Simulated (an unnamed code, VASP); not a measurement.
**MgSe in VASP and in the unnamed code**

INCAR

```
SYSTEM = MgSe
  ALGO = Fast
  EDIFF = 1E-6
  ENCUT = 520
  GGA = PE
  ISIF = 2
  ISMEAR = 0
  LASPH = .TRUE.
  LCHARG = .TRUE.
  LELF = .TRUE.
  LREAL = .FALSE.
  LVHAR = .TRUE.
  LWAVE = .FALSE.
  NBANDS = 16
  NELM = 100
  PREC = Accurate
  SIGMA = 0.02
```

File KPOINTS:

```
k-points
0
G
  8 8 6
  0 0 0
```

Contents of POSCAR:

```
MgSe
1.0
    2.8645114311      2.8645114311      0.0000000000
   -2.8645114311      2.8645114311      0.0000000000
    0.0000000000      0.0000000000      5.3869904540
Mg Se
2 2
Direct
    0.0000000000      0.0000000000      0.0000000000
    0.5000000000      0.5000000000      0.5000000000
    0.5000000000      0.5000000000      0.0000000000
    0.0000000000      0.0000000000      0.5000000000
```

Input for the unnamed code:

```yaml
crystal:
  lattice:
    - [2.8645114311, 2.8645114311, 0.0]
    - [-2.8645114311, 2.8645114311, 0.0]
    - [0.0, 0.0, 5.386990454]
  atoms:
    - { symbol: Mg, position: [0.0, 0.0, 0.0] }
    - { symbol: Mg, position: [0.5, 0.5, 0.5] }
    - { symbol: Se, position: [0.5, 0.5, 0.0] }
    - { symbol: Se, position: [0.0, 0.0, 0.5] }
basis:
  ecutwfc: 420
kpoints:
  mp_grid: { grid: [8, 8, 6] }
  band_path: { path: [VBM, CBM], npoints: 2 }
hamiltonian:
  xc: pbe
scf:
  occupations: { method: gaussian, width: 0.02 }
output:
  forces: true
  stress: true
  eigenvalues: true
checkpoint:
  read: start.run
  write: ck
  compress: false
  write_wavefunctions: false
  write_every: 100000
```

Alike in both runs: task single point; functional PBE; k mesh 8 × 8 × 6; occupations gaussian, width 0.02 eV; no spin polarisation.

```csv
,VASP,unnamed code
version,VASP 6.6.1,unnamed code
potentials or method,"VASP PAW PBE potentials, release 64 (Mg, Se)","scalar-relativistic, plane waves, PAW"
plane-wave cutoff (eV),520,420
valence electrons in the cell,16,52
```

The unnamed code gave:

* gap on the k mesh at the Fermi level (eV): 1.46
* least direct gap on the mesh (eV): 1.46
* pressure (GPa): -2.6
* largest component of the traceless stress (GPa): 2.63

Question: Estimate VASP's values.

Answer: gap on the k mesh at the Fermi level (eV): 1.44; least direct gap on the mesh (eV): 1.44; pressure (GPa): -2.8; largest component of the traceless stress (GPa): 2.62.

The two sets of potentials don't hold the same shells in valence.

A k mesh can miss the band edges.

Run times:

|  | VASP | unnamed code |
| --- | --- | --- |
| wall time | not given | 33 s |
| run on | 1 core | 1 thread |
| processor | Intel Xeon Platinum 8488C (Sapphire Rapids) | Arm Neoverse N1 |
| launch command | `mpirun -np 1 vasp_std > vasp.out` | `dft run input.yaml --threads 1 --pin off --max-ram 1331MiB --backend cpu --events-out ev --progress --plain --runs-dir out` |

Each run was timed once on a host shared with other jobs, which can slow it. A time includes anything else that the run computed. The unnamed code was a development build.
